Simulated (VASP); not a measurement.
# ALGO: 41 tests in VASP, surface energy

In 41 series on 33 materials only this choice changed; each option is compared with the first row's run of the same material. Wanted: surface energy, atoms not relaxed within 0.02 J/m²; face levels within 0.04 eV.

| ALGO | Runs | Within half of the tolerance | Further off | No result | Median time against the first row |
|---|---|---|---|---|---|
| Normal | 41 | 41 | 0 | 0 | 1 |
| Fast | 41 | 39 | 2 | 0 | 1.03 |
| All | 41 | 39 | 2 | 0 | 1.14 |

Times are compared on one kind of processor with the same number of cores, for runs of at least five seconds.

Among the options that agree in at least nine runs of ten, no other saves much time.

Materials: BAs, BN, Ca, CaSe, CdS, CdTe, CoO, CsBr, Cu, FeO, Ge, HfO₂, KCl, LiCl, LiF, MgO, MgS, Nb, Ni, PbTe, Pd, Rb, Ru, Se, Si, Sn, SrO, Ta, Ta₂N, ZnO, ZnS, ZnSe, ZrO₂.

Cost: 41 timed runs behind this (inputs of 3 to 24 atoms) needed 8.3 min to 2.3 h of wall time each (median 31 min), on 4 to 8 MPI ranks of various AMD EPYC and Intel Xeon processors. The hosts were shared, so the times are rough.
